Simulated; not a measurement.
## TaAl3: all-electron results

```xyz
4
Lattice="-1.9206 1.9206 4.2701 1.9206 -1.9206 4.2701 1.9206 1.9206 -4.2701" Properties=species:S:1:pos:R:3 pbc="T T T"
Ta    0.0000    0.0000    4.2701
Al    0.0000    0.0000    0.0000
Al    0.0000    1.9206    2.1351
Al    1.9206    0.0000    2.1351
```

Atoms are numbered in the order listed.

Conventional cell: a = 3.841 Å, b = 3.841 Å, c = 8.540 Å, α = 90.00°, β = 90.00°, γ = 90.00°. Around Ta (atom 1) lie 12 Al at 2.72 to 2.87 Å. Al (atom 2) has 4 Ta at 2.72 Å and 8 Al at 2.87 Å as nearest neighbours. Around Al (atom 3) lie 8 Al at 2.72 to 2.87 Å and 4 Ta at 2.87 Å.

The cell is a measured one (Crystallography Open Database entry 4312726); the temperature and pressure of the measurement aren't taken into account, and nothing was relaxed.

Spin–orbit coupling is left out, though it moves levels of the heavy atoms by tenths of an eV or more.

All numbers are computed: DFT, PBE, all-electron LAPW, scalar-relativistic; DFT, PBE, PAW with the program's default frozen-core files, scalar-relativistic.

For LAPW: a Γ-centred 9×9×12 k mesh, Fermi–Dirac smearing of 0.05 eV, basis error target 1 meV/atom, no spin polarisation; this mesh doesn't keep the crystal's whole symmetry, which leaves small spurious terms. PAW takes a cutoff of 420 eV at this cell. The runs share mesh, smearing and spin set-up. Values come from LAPW unless marked.

| Item | Value |
| --- | --- |
| Density of states at the Fermi level (0.2 eV bin) | 0.46 states/eV per cell |
| Bader charges (from the PAW run) | Ta1 -1.01, Al2 +0.37, Al3 +0.32 e |
| Band gap | none: bands cross the Fermi level, a metal |
| Volume per atom | 15.75 Å³ |

Task: Give the computed value. Pressure at this cell.

Result: 1.55 GPa.

Task: Give the computed value. Löwdin charges (with 0.14 e of the cell spilling out of the atomic basis, so their sizes and signs hang on that basis).

Result: Ta1 0.09, Al2 0.06, Al3 -0.01 e.

Task: Stress xx, yy, zz (compression positive): what does the calculation give?

Result: 1.67, 1.67, 1.33 GPa.

Cost: of two timed runs behind this (inputs of 4 atoms), the shorter took 75 s of wall time and the longer 3.1 min, on one thread (processor not recorded). The program was a development build.
